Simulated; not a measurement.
In2Au: frozen-core PAW against all-electron methods

```
CELL_PARAMETERS angstrom
0.00000 3.25100 3.25100
3.25100 0.00000 3.25100
3.25100 3.25100 0.00000
ATOMIC_POSITIONS crystal
In 0.25000 0.25000 0.25000
In 0.75000 0.75000 0.75000
Au 0.00000 0.00000 0.00000
```

Atoms are numbered in the order listed.

The geometry is COD entry 9009001, unchecked; take it as a test cell.

No spin–orbit coupling, which matters for the heavy atoms here.

Levels of theory: DFT, PBE, PAW with the program's default frozen-core files, scalar-relativistic; DFT, PBE, all-electron LAPW, scalar-relativistic.

For PAW: a Γ-centred 10×10×10 k mesh, Fermi–Dirac smearing of 0.05 eV, cutoff 420 eV, no spin polarisation. LAPW targets a basis error of 0.5 meV/atom. The runs share mesh, smearing and spin set-up. Plane-wave (PAW) pressures include the program's estimate of the Pulay term.

Stress and pressure are positive in compression.

Levels count from the Fermi level.

```tsv
quantity	PAW	LAPW
pressure (GPa)	5.63	5.63
highest filled level at Γ (eV)	-4.815	-4.814
lowest empty level at Γ (eV)	0.326	0.326
highest filled level at U (eV)	-1.156	-1.156
lowest empty level at U (eV)	1.074	1.074
highest filled level at K (eV)	-1.156	-1.156
lowest empty level at K (eV)	1.074	1.074
```

Of two timed runs behind this (inputs of 3 atoms), the shorter took 25 s of wall time and the longer 67 s, on one thread of Arm Neoverse V2. Launch command: `dft run input.yaml --threads 1 --pin off --max-ram 4096MiB --backend cpu --events-out ev --progress --plain --runs-dir out`. The hosts were shared, and the program was a development build.
